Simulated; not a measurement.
# BaGaGeH: one contact scaled

One table from this session's results is given with a row withheld; the runs are named, their logs left out.

Method: DFT PBE, with the methods named in each step.

### The system as given

It takes space group P3m1 (No. 156, trigonal). The conventional cell has a = 4.378 Å, b = 4.378 Å, c = 5.270 Å, α = 90.00°, β = 90.00°, γ = 120.00°. Ba (site symmetry 3m) has 3 H at 2.60 Å in its first shell of neighbours. Ga (site symmetry 3m) is surrounded by 1 H at 1.75 Å. Around Ge (site symmetry 3m) lie 3 Ga at 2.59 Å. Around H (site symmetry 3m) lie 1 Ga at 1.75 Å and 3 Ba at 2.60 Å.

Coordinates:

```
CELL_PARAMETERS angstrom
4.37804 0.00000 0.00000
-2.18902 3.79150 0.00000
0.00000 0.00000 5.26956
ATOMIC_POSITIONS crystal
Ba 0.33333 0.66667 0.00002
Ga 0.00000 0.00000 0.55053
Ge 0.66667 0.33333 0.44636
H 0.00000 0.00000 0.88298
```

Atoms are numbered in the order of the input: Ba1, Ga2, Ge3, H4.

The first run:

Input file input.yaml:

```yaml
crystal:
  lattice:
    - [4.3780414883, 0.0, 0.0]
    - [-2.1890207442, 3.7914951477, 0.0]
    - [0.0, 0.0, 5.269559]
  atoms:
    - { symbol: Ba, position: [0.3333333333, 0.6666666667, 2.1e-05] }
    - { symbol: Ga, position: [0.0, 0.0, 0.550533] }
    - { symbol: Ge, position: [0.6666666667, 0.3333333333, 0.446363] }
    - { symbol: H, position: [0.0, 0.0, 0.882983] }
kpoints:
  mp_grid: { grid: [7, 7, 5] }
scf:
  occupations: { method: fermi_dirac, width: 0.05 }
hamiltonian:
  xc: pbe
  pseudopotentials: { kind: all_electron, lapw: { basis_error: 0.001 } }
output:
  forces: true
  stress: true
  eigenvalues: true
  populations: true
```

The run is started by

```sh
> dft run input.yaml --threads 1 --pin off --max-ram 3072MiB --backend cpu --events-out ev --progress --plain --runs-dir out
```

Among the steps run: The bond as given, LAPW; Shortest bond scaled by 1, norm-conserving; Shortest bond scaled by 0.9, LAPW; Shortest bond scaled by 0.9, norm-conserving; Shortest bond scaled by 0.85, LAPW; Shortest bond scaled by 0.8, LAPW; Shortest bond scaled by 0.7, LAPW; Shortest bond scaled by 0.7, norm-conserving.

One table of the session follows, with a row left open; its other results are not shown here.

| method | length (Å) | F from the given length (eV/cell) | force along the bond (eV/Å) | pressure (GPa) | gap on the k mesh (eV) | largest force (eV/Å) |
| --- | --- | --- | --- | --- | --- | --- |
| LAPW | 1.226 | 1.847 | 10.963 | 6.87 | 0.54 | 11.345 |
| LAPW | 1.401 | 0.572 | 4.409 | 2.76 | 0.45 | 4.649 |
| LAPW | 1.489 | 0.271 | 2.584 | 1.52 | 0.42 | 2.757 |
| LAPW | 1.577 | 0.102 | 1.351 | 0.64 | 0.39 | 1.461 |
| LAPW | 1.752 | 0.000 | 0.006 | -0.32 | 0.36 | 0.020 |
| PAW | 1.226 | 1.855 | 11.002 | 6.89 | 0.54 | 11.384 |
| PAW | 1.401 | 0.575 | 4.431 | 2.77 | 0.45 | 4.672 |
| PAW | 1.489 | 0.272 | 2.600 | 1.52 | 0.42 | 2.773 |
| PAW | 1.577 | ? | ? | ? | ? | ? |
| PAW | 1.752 | 0.000 | 0.008 | -0.32 | 0.36 | 0.019 |
| PAW (cutoff 800 eV) | 1.226 | – | 10.995 | 6.89 | 0.54 | 11.377 |
| norm-conserving | 1.226 | 1.858 | 10.979 | 6.90 | 0.53 | 11.361 |
| norm-conserving | 1.577 | 0.104 | 1.368 | 0.68 | 0.39 | 1.478 |
| norm-conserving | 1.752 | 0.000 | 0.014 | -0.29 | 0.36 | 0.022 |

Q: Estimate the row for PAW, 1.577 from the others.

As computed: F from the given length (eV/cell): 0.103; force along the bond (eV/Å): 1.360; pressure (GPa): 0.64; gap on the k mesh (eV): 0.39; largest force (eV/Å): 1.470.

Cost: 14 timed runs behind this (inputs of 4 atoms) took 7.7 s to 4 min of wall time each (median 27 s), on one thread of Intel Xeon Platinum 8375C (Ice Lake). The hosts were shared with other jobs. The program was a development build.
